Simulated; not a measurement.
## TiCd: do energies and stresses tell the same story?

These are results of DFT PBE, scalar-relativistic, plane waves, PAW, not measurements.

Plane waves to 420 eV, a k mesh through Γ of 14×14×6 on the computed 4-atom cell and Gaussian smearing (0.10 eV); no spin polarisation.

Relaxed cell: P4/nmm, a = 2.907 Å, b = 2.907 Å, c = 9.089 Å, α = 90.00°, β = 90.00°, γ = 90.00°, 4 atoms in the primitive cell. Whether it is the stable form of this composition wasn't checked.

Energies at zero smearing and pressures from the stress tensor, at volumes with shape and atoms relaxed:
```tsv
V (Å³/atom)	E − E(first) (meV/atom)	P (GPa)
16.897	0.00	14.18
17.473	-42.52	9.63
18.049	-70.10	5.82
18.625	-85.20	2.66
19.201	-89.93	0.01
19.777	-86.06	-2.18
20.353	-75.07	-3.98
21.121	-51.45	-5.87
```

Problem. Check P = −dE/dV between neighbouring volumes, and get the bulk modulus from the pressures alone.

Solution. With 1 eV/Å³ = 160.2 GPa:
| middle V (Å³/atom) | −ΔE/ΔV (GPa) | mean P (GPa) |
| --- | --- | --- |
| 17.185 | 11.827 | 11.907 |
| 17.761 | 7.670 | 7.726 |
| 18.337 | 4.201 | 4.239 |
| 18.913 | 1.314 | 1.330 |
| 19.489 | -1.075 | -1.085 |
| 20.065 | -3.057 | -3.076 |
| 20.737 | -4.927 | -4.923 |

The two differ by 0.08 GPa at most. The mean of two end pressures misses the average over a step by about ΔV² P″/12, up to 0.07 GPa here; with that taken off 0.05 GPa remains. The stress is the derivative of the free energy, not of the energy at zero smearing, and with free energies 0.02 GPa remains. Around V = 19.201 Å³/atom, the two neighbours give B = −V ΔP/ΔV = 19.201 × 4.83 / 1.152 = 80.5 GPa, against B0 = 79.1 GPa from the Birch–Murnaghan fit of the energies.

Wall-clock times with 4 atoms in the input, where recorded: PBE single point, 81 s on one thread (processor not recorded); PBE cell relaxation, 82 s on one thread of Arm Neoverse V2; PBE fixed-volume relaxation (7 runs), 74 s to 2 min each on one thread (processor not recorded). Launch command: `dft run input.yaml --threads 1 --pin off --max-ram 2560MiB --backend cpu --events-out ev --progress --plain --runs-dir out`. This isn't a like-for-like benchmark. Some hosts were shared with other jobs. The program was a development build.
